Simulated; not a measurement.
# GdRh (Pm-3m): a series of runs

Runs on GdRh. Level: PBE. Tasks: single point.

All numbers are computed with an electronic-structure code; they aren't measurements. Logs are shortened: lines on timing, memory, paths and dates and some standing lists are left out, and cuts for length are marked.

### 1 The structure

It takes space group Pm-3m (No. 221, cubic). The conventional cell has a = 3.435 Å, b = 3.435 Å, c = 3.435 Å, α = 90.00°, β = 90.00°, γ = 90.00°. Gd (site symmetry m-3m) is surrounded by 8 Rh at 2.97 Å. Around Rh (site symmetry m-3m) lie 8 Gd at 2.97 Å.

### 2 Single point, PBE, collinear spin, ferromagnetic start

The input, input.yaml:

```yaml
crystal:
  lattice:
    - [3.435, 0.0, 0.0]
    - [0.0, 3.435, 0.0]
    - [0.0, 0.0, 3.435]
  atoms:
    - { symbol: Gd, position: [0.0, 0.0, 0.0], spin: 7.0 }
    - { symbol: Rh, position: [0.5, 0.5, 0.5], spin: 0.6 }
hamiltonian:
  xc: pbe
  pseudopotentials: { kind: paw }
magnetization:
  spin_polarized: true
kpoints:
  mp_grid: { grid: [8, 8, 8] }
scf:
  occupations: { method: gaussian, width: 0.1 }
output:
  forces: true
  stress: true
  eigenvalues: true
  write_density: true
  write_potential: true
  elf: true
  volumetric_format: npy
```

Potentials or basis: built-in PAW.

Launch:

```console
> dft run input.yaml --threads 2 --pin off --max-ram 5632MiB --backend cpu --events-out ev --progress --plain --runs-dir out
```

Standard output:

```text
Warning: RAYON_NUM_THREADS=2 ignored (pool sized by the plan → 2); use --threads N
Engine: dft, x86_64-unknown-linux-gnu
Pseudopotentials: kind: paw
Pseudopotential: Gd, paw, valence charge 18, recommended cutoff 420 eV (normal), Gd.paw
Pseudopotential: Rh, paw, valence charge 17, recommended cutoff 420 eV (normal), Rh.paw
Functional definition: PBE
  parameter kappa = 0.804
  parameter beta = 0.06672455060314922
  exchange = pbe_x(kappa = kappa, mu = beta*pi^2/3)
  correlation = pbe_c(beta = beta)
Crystal: 2 atoms, lattice volume = 40.530 Å³
Basis set: ecut = 420 eV, 751 PW (Γ), exchange–correlation on 48×48×48 points (8 copies of the dense FFT grid, shifted against one another)
Bands: 26, of which v1, the nominal top of the filled ones, is band 18 counted from 1 (17 counted from 0)
Symmetry: 48 space group operations
Space group: Pm-3m (ITA 221), of the structure as read, at distance tolerance 3.4e-5 Å
Magnetic group: BNS 221.92 (UNI 1594), of the structure as read, at distance tolerance 3.4e-5 Å
k-points: 35 of 512
Non-local potential: Gd, projectors of the file, l = 0: 3, l = 1: 2, l = 2: 2, l = 3: 3
Non-local potential: Rh, projectors of the file, l = 0: 3, l = 1: 2, l = 2: 2, l = 3: 1
PAW form: soft (Blöchl's): semilocal exchange-correlation on the pseudo side does not see the compensation charge
PAW one-centre angular grid: Gd, 590 points (default); XC on 64 Gauss nodes
PAW one-centre angular grid: Rh, 590 points (default); XC on 64 Gauss nodes
Initial density: superposition of atomic densities (chi_scale 0.1, normalization cell, long waves kept (reshape's long-wave potential 0.00 eV rms))
Starting moments: Σ|m| = 7.6 μB on 2 of 2 sites
Initial wavefunctions: pseudopotential atomic-orbital guess
Functional: x = pbe(κ = 0.804, μ = 0.2195149727645171), c = pbe(β = 0.06672455060314922)
SCF iter   1: F=—  HF=-15740.492770 eV  |F-HF|=—  |Δ(HF+E_count)|=         —  Δρ=1.21e-1 (↑1.21e-1 ↓7.47e-2)  dr2=2.36e1  dr2_m=2.70e-1  M=6.922 μB ∫|m|=7.064 μB  β_m=0.30  ethr=3.10e-3  ⟨swp⟩=5.3  Hψ=6665  notcnv=0
Mixer restart at iter 1: flushing history
preconditioner: auto → Kerker (q_TF=auto, 2.662 Å⁻¹)  [metal: Δε(μ)=0.006 eV  Ē_g=9.672 eV  σ=0.100 eV  W_gap=0.04  n_scr=18 (ndim 8)  ℏωp=29.2 eV  f_vac=0.000  D(μ)=2.95/eV (n_scr^D=26)]
spin=Collinear: Kerker preconditioning applied to the charge; magnetization (m = ρ↑ − ρ↓) channel mixes plain (no charge-response kernel on spin).
SCF iter   2: F=—  HF=-15737.383547 eV  |F-HF|=—  |Δ(HF+E_count)|=    3.11e0  Δρ=6.55e-2 (↑6.55e-2 ↓3.45e-2)  dr2=6.40e0  dr2_m=1.42e-1  M=6.900 μB ∫|m|=7.059 μB  β_m=0.44  ethr=3.10e-3  ⟨swp⟩=3.0  Hψ=4317  notcnv=0  defer=73
SCF iter   3: F=—  HF=-15735.984553 eV  |F-HF|=—  |Δ(HF+E_count)|=    1.40e0  Δρ=2.00e-2 (↑1.40e-2 ↓2.00e-2)  dr2=1.52e-1  dr2_m=4.16e-2  M=6.837 μB ∫|m|=7.068 μB  β_m=0.60  ethr=3.10e-3  ⟨swp⟩=2.8  Hψ=4178  notcnv=0  defer=76
SCF iter   4: F=—  HF=-15736.309521 eV  |F-HF|=—  |Δ(HF+E_count)|=   3.25e-1  Δρ=1.51e-2 (↑4.90e-3 ↓1.51e-2)  dr2=1.07e-1  dr2_m=1.68e-2  M=6.862 μB ∫|m|=7.114 μB  β_m=0.77  ethr=4.35e-4  ⟨swp⟩=2.1  Hψ=3999  notcnv=0  defer=90
SCF iter   5: F=—  HF=-15736.586206 eV  |F-HF|=—  |Δ(HF+E_count)|=   2.77e-1  Δρ=7.81e-3 (↑3.52e-3 ↓7.81e-3)  dr2=3.72e-2  dr2_m=9.08e-3  M=6.913 μB ∫|m|=7.176 μB  β_m=0.88  ethr=3.06e-4  ⟨swp⟩=2.6  Hψ=3739  notcnv=0  defer=91
SCF iter   6: F=—  HF=-15736.599110 eV  |F-HF|=—  |Δ(HF+E_count)|=   1.29e-2  Δρ=2.51e-3 (↑1.73e-3 ↓2.51e-3)  dr2=1.67e-3  dr2_m=7.40e-4  M=7.011 μB ∫|m|=7.252 μB  β_m=0.88  ethr=1.06e-4  ⟨swp⟩=2.0  Hψ=3684  notcnv=0  defer=94
SCF iter   7: F=—  HF=-15736.607579 eV  |F-HF|=—  |Δ(HF+E_count)|=   8.47e-3  Δρ=8.96e-4 (↑8.96e-4 ↓5.88e-4)  dr2=1.10e-3  dr2_m=1.56e-5  M=6.986 μB ∫|m|=7.240 μB  β_m=0.94  ethr=4.78e-6  ⟨swp⟩=2.1  Hψ=3478  notcnv=0  defer=94
SCF iter   8: F=—  HF=-15736.607998 eV  |F-HF|=—  |Δ(HF+E_count)|=   4.19e-4  Δρ=1.67e-4 (↑1.67e-4 ↓1.58e-4)  dr2=3.67e-5  dr2_m=2.23e-7  M=6.981 μB ∫|m|=7.241 μB  β_m=0.97  ethr=3.13e-6  ⟨swp⟩=2.0  Hψ=2772  notcnv=0  defer=94
SCF iter   9: F=—  HF=-15736.608042 eV  |F-HF|=—  |Δ(HF+E_count)|=   4.42e-5  Δρ=6.18e-5 (↑4.06e-5 ↓6.18e-5)  dr2=6.30e-6  dr2_m=1.46e-7  M=6.981 μB ∫|m|=7.241 μB  β_m=0.98  ethr=1.05e-7  ⟨swp⟩=2.1  Hψ=2994  notcnv=0  defer=94
SCF iter  10: F=—  HF=-15736.608043 eV  |F-HF|=—  |Δ(HF+E_count)|=   8.11e-7  Δρ=8.48e-6 (↑8.48e-6 ↓4.05e-6)  dr2=3.19e-8  dr2_m=7.11e-9  M=6.981 μB ∫|m|=7.241 μB  β_m=0.99  ethr=1.80e-8  ⟨swp⟩=2.3  Hψ=2670  notcnv=0  defer=94
SCF iter  11: F=-15736.608043 eV  HF=-15736.608043 eV  |F-HF|=3.92e-8  |Δ(HF+E_count)|=   1.41e-8  Δρ=5.46e-6 (↑2.99e-6 ↓5.46e-6)  dr2=4.35e-8  dr2_m=8.48e-10  M=6.981 μB ∫|m|=7.241 μB  ethr=9.11e-11  ⟨swp⟩=12.1  Hψ=12450  notcnv=0
SCF 1 converged in 11 iterations: F = -15736.608043 eV  dr2 = 4.35e-8
SCF converged after 11 iterations
Magnetization: 6.9809 μB (20.9904 up, 14.0096 down)
Absolute magnetization: 7.2413 μB (∫|ρ↑−ρ↓|, with the PAW one-centre terms)
Spin contamination: 0.1096 ħ² per cell (⟨S²⟩ above its minimum at these occupations)
Per-site moments (μB) at R_I (Å): [(6.960276285228839, 1.227103870574813), (-0.1263010234721867, 1.227103870574813)]
Free energy (F): -15736.608043 eV
Harris-Foulkes:  -15736.608043 eV  (|F-HF|=3.92e-8)
Internal energy: -15736.594715 eV  (E = F + TS)
E sigma→0 (E₀):  -15736.601379 eV
Entropy (-TS):   -0.013328 eV (-6.664 meV/atom)
Fermi energy:    17.582930 eV
--- Per-component energies (eV) ---
  E_band       = -83.908450
  E_kinetic    = 980.670104
  E_local      = -3590.698441  (includes V_loc(G=0)·N_el)
  E_nonlocal   = 647.085888
  E_hartree    = 1395.187109
  E_xc         = -456.464330
  E_vxc        = -533.158244  (∫ρ·V_xc dr)
  E_paw        = -10038.154245  (= ΣΔE_a)
  E_vpaw       = -378.180213  (= ΣTr[D̂ρ^β])
  E_aug_tail   = 0.000892  (compensation charges beyond the density's cutoff)
  E_ewald      = -4674.221692
  E_smearing   = -0.013328  (= −TS)
  E_closure    = 0.000000  (closes the sum)
  Σ components = -15736.608043   (vs F -15736.608043, Δ=0.00e0)
--- Forces (eV/Å), atoms counted from 1 ---
  atom   1  Gd    -0.00000000     0.00000000    -0.00000000
  atom   2  Rh     0.00000000    -0.00000000    -0.00000000
  max |Σ_I F_I| component: 3.19e-29 eV/Å
--- Stress (GPa, compression-positive) ---
        2.739941      -0.000000       0.000000
       -0.000000       2.739941       0.000000
        0.000000      -0.000000       2.739941
  P = ⅓ Tr σ = 2.7399 GPa (27.399 kbar)
--- Band table (eV; the first three rows and the last of 70) ---
  k-point 0 ↑: bands = ["-60.3152", "-28.2282", "-28.2282", "-28.2282", "-27.0496", "-4.2472", "-4.2472", "-4.2472", "11.6759", "13.4858", "13.4858", "13.4858", "13.5223", "13.5223", "13.5223", "13.5671", "13.6567", "13.6567", "15.9206", "15.9206", "15.9206", "19.5927", "19.5927", "23.6386", "23.6386", "23.6386"]
  k-point 1 ↑: bands = ["-60.3150", "-28.2362", "-28.2278", "-28.2278", "-27.0392", "-4.3487", "-4.2418", "-4.2418", "11.9902", "13.3663", "13.4845", "13.4845", "13.4850", "13.5228", "13.5228", "13.5470", "13.8925", "13.8992", "15.9223", "15.9223", "15.9953", "19.3470", "19.6950", "22.5302", "22.5302", "23.5037"]
  k-point 2 ↑: bands = ["-60.3146", "-28.2550", "-28.2269", "-28.2269", "-27.0144", "-4.5849", "-4.2287", "-4.2287", "12.8376", "13.2683", "13.4536", "13.4647", "13.4647", "13.5018", "13.5424", "13.5424", "14.3429", "14.4159", "15.9400", "15.9400", "16.1792", "18.7147", "19.6768", "21.0867", "21.0867", "23.1774"]
  k-point 34 ↓: bands = ["-60.4079", "-28.3518", "-28.3518", "-28.3518", "-23.8510", "-2.5796", "-2.5796", "-2.5796", "15.4754", "15.4754", "15.4754", "16.7514", "16.7514", "16.7514", "16.8769", "16.8769", "18.2818", "18.6488", "18.6488", "18.6488", "18.8086", "18.8086", "18.8086", "23.1921", "26.1070", "26.1070"]
```

Run time: 7.5 s. Hardware: 2 threads of Intel Xeon Platinum 8259CL at 2.50GHz (Skylake/Cascade Lake), shared host; peak memory 0.46 GiB.

What came out:

* Free energy: -15736.6080 eV
* Pressure: 2.7 GPa
* Band gap on the k mesh: none (metal or under the smearing width)
* Net moment: 6.98 μB per cell
* Absolute moment: 7.24 μB per cell
* Site moments: Gd +6.96; Rh -0.13 μB

Levels at points of the mesh, in eV from the Fermi level:
Spin up:
| k point | band 17 | band 18 | band 19 | band 20 | band 21 | band 22 | band 23 | band 24 | band 25 | band 26 |
| --- | --- | --- | --- | --- | --- | --- | --- | --- | --- | --- |
| (0.00, 0.00, 0.00) | -3.93 | -3.93 | -1.66 | -1.66 | -1.66 | 2.01 | 2.01 | 6.06 | 6.06 | 6.06 |
| (0.00, 0.00, -0.50) | -2.62 | -2.44 | -1.57 | -1.57 | -1.13 | 0.02 | 0.61 | 2.13 | 2.13 | 5.13 |
| (0.00, -0.50, -0.50) | -3.78 | -2.65 | -2.65 | -0.61 | 0.17 | 2.22 | 2.22 | 2.70 | 5.39 | 5.39 |
| (-0.50, -0.50, -0.50) | -2.21 | -2.21 | -1.29 | -1.29 | -1.29 | -0.56 | -0.56 | 5.14 | 7.16 | 7.16 |
Spin down:
```csv
k point,band 12,band 13,band 14,band 15,band 16,band 17
"(0.00, 0.00, 0.00)",-1.66,-1.66,-1.66,1.04,1.04,1.04
"(0.00, 0.00, -0.50)",-1.83,-1.83,-1.53,0.22,0.84,1.22
"(0.00, -0.50, -0.50)",-2.58,-0.75,0.24,0.82,0.82,1.06
"(-0.50, -0.50, -0.50)",-0.83,-0.83,-0.83,-0.71,-0.71,0.70
```

Caveat: spin-orbit coupling is left out, which moves the levels of the heavy elements; without U or exact exchange the f levels are misplaced, which can shift volumes; the starting moments weren't kept. The state reached can hang on the start; a lower one may exist.

### 3 Single point, PBE, collinear spin, ferromagnetic start

Edit input.yaml of step 2 so:

```diff
@@ -16,3 +16,3 @@
 scf:
-  occupations: { method: gaussian, width: 0.1 }
+  occupations: { method: gaussian, width: 0.05 }
 output:
@@ -21,5 +21 @@
   eigenvalues: true
-  write_density: true
-  write_potential: true
-  elf: true
-  volumetric_format: npy
```

Potentials or basis: built-in PAW.

Launch:

```console
> dft run input.yaml --threads 2 --pin off --max-ram 5632MiB --backend cpu --events-out ev --progress --plain --runs-dir out
```

It took 7.1 s on 2 threads of Intel Xeon Platinum 8259CL at 2.50GHz (Skylake/Cascade Lake), shared host; peak memory 0.45 GiB.

It converged, with:

| Quantity | Value |
| --- | --- |
| Free energy | -15736.6027 eV |
| Pressure | 2.7 GPa |
| Band gap on the k mesh | none (metal or under the smearing width) |
| Net moment | 6.92 μB per cell |
| Absolute moment | 7.27 μB per cell |
| Site moments | Gd +6.95; Rh -0.17 μB |

Levels at points of the mesh, in eV from the Fermi level:
Spin up:
| k point | band 17 | band 18 | band 19 | band 20 | band 21 | band 22 | band 23 | band 24 | band 25 | band 26 |
| --- | --- | --- | --- | --- | --- | --- | --- | --- | --- | --- |
| (0.00, 0.00, 0.00) | -3.91 | -3.91 | -1.65 | -1.65 | -1.65 | 2.02 | 2.02 | 6.06 | 6.06 | 6.06 |
| (0.00, 0.00, -0.50) | -2.62 | -2.42 | -1.56 | -1.56 | -1.12 | 0.02 | 0.63 | 2.13 | 2.13 | 5.13 |
| (0.00, -0.50, -0.50) | -3.77 | -2.64 | -2.64 | -0.58 | 0.19 | 2.23 | 2.23 | 2.70 | 5.40 | 5.40 |
| (-0.50, -0.50, -0.50) | -2.20 | -2.20 | -1.29 | -1.29 | -1.29 | -0.53 | -0.53 | 5.16 | 7.16 | 7.16 |
Spin down:
| k point | band 10 | band 11 | band 12 | band 13 | band 14 | band 15 | band 16 | band 17 | band 18 | band 19 |
| --- | --- | --- | --- | --- | --- | --- | --- | --- | --- | --- |
| (0.00, 0.00, 0.00) | -3.84 | -3.84 | -1.67 | -1.67 | -1.67 | 1.05 | 1.05 | 1.05 | 1.08 | 1.08 |
| (0.00, 0.00, -0.50) | -2.59 | -2.11 | -1.84 | -1.84 | -1.54 | 0.21 | 0.84 | 1.22 | 1.22 | 1.26 |
| (0.00, -0.50, -0.50) | -3.59 | -2.59 | -2.59 | -0.77 | 0.22 | 0.83 | 0.83 | 1.07 | 1.07 | 1.07 |
| (-0.50, -0.50, -0.50) | -2.12 | -2.12 | -0.84 | -0.84 | -0.84 | -0.73 | -0.73 | 0.70 | 1.07 | 1.07 |

Caveat: spin-orbit coupling is left out, which moves the levels of the heavy elements; without U or exact exchange the f levels are misplaced, which can shift volumes; the starting moments weren't kept.
